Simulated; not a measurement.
Here is a calculation.

Contents of input.yaml:

```yaml
crystal:
  lattice:
    - [3.82, 0.0, 0.0]
    - [0.0, 3.82, 0.0]
    - [0.0, 0.0, 3.82]
  atoms:
    - { symbol: Pd, position: [0.5, 0.5, 0.0] }
    - { symbol: Pd, position: [0.5, 0.0, 0.5] }
    - { symbol: Pd, position: [0.0, 0.5, 0.5] }
    - { symbol: Ti, position: [0.0, 0.0, 0.0] }
kpoints:
  mp_grid: { grid: [7, 7, 7] }
  band_path:
    path:
      - [0.0, 0.0, 0.0]
      - [0.0, 0.5, 0.0]
      - [0.5, 0.5, 0.0]
      - [0.0, 0.0, 0.0]
      - [0.5, 0.5, 0.5]
      - [0.0, 0.5, 0.0]
    npoints: 10
scf:
  occupations: { method: fermi_dirac, width: 0.05 }
hamiltonian:
  xc: lda
  pseudopotentials: { kind: all_electron, lapw: { basis_error: 0.002 } }
output:
  forces: true
  stress: true
  eigenvalues: true
```

Potentials or basis: all-electron LAPW, scalar-relativistic.

Launch:

```console
$ dft run input.yaml --threads 2 --pin off --max-ram 8192MiB --backend cpu --events-out ev --progress --plain --runs-dir out
```

(1) Estimate the pressure.

(2) Estimate the band gap along the path.

Results:

(1) 2.4 GPa.

(2) none (metal or under the smearing width).

Cost: the LDA band structure behind this (4 atoms in its input) took 13 s of wall time on 2 threads of Intel Xeon 6975P-C (Granite Rapids), with a peak memory of 0.47 GiB. The host was shared, and the program was a development build.
